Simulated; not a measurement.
# Al₃BC₃: what each run costs

Cell: 14 atoms, space group P6_3/mmc, a = 3.427 Å, b = 3.427 Å, c = 15.888 Å, α = 90.00°, β = 90.00°, γ = 120.00°.

All runs are DFT with the program on 1 thread of Arm Neoverse V2 (aarch64; 8 cores open to the job, memory cap 2.5 GiB, no GPU), a shared host.

(1) Rank the runs by wall time, shortest first.
A. single point, PBE, 420 eV, 9×9×2 k-points, smearing 0.02 eV
B. relaxation of the ions, PBE, 420 eV, 9×9×2 k-points, smearing 0.02 eV
C. single point at relaxed positions, r2SCAN, 500 eV, 9×9×2 k-points, smearing 0.02 eV

Results:

(1) A (12 s, 0.46 GiB), B (18 s, 0.46 GiB), C (26 s, 0.76 GiB).
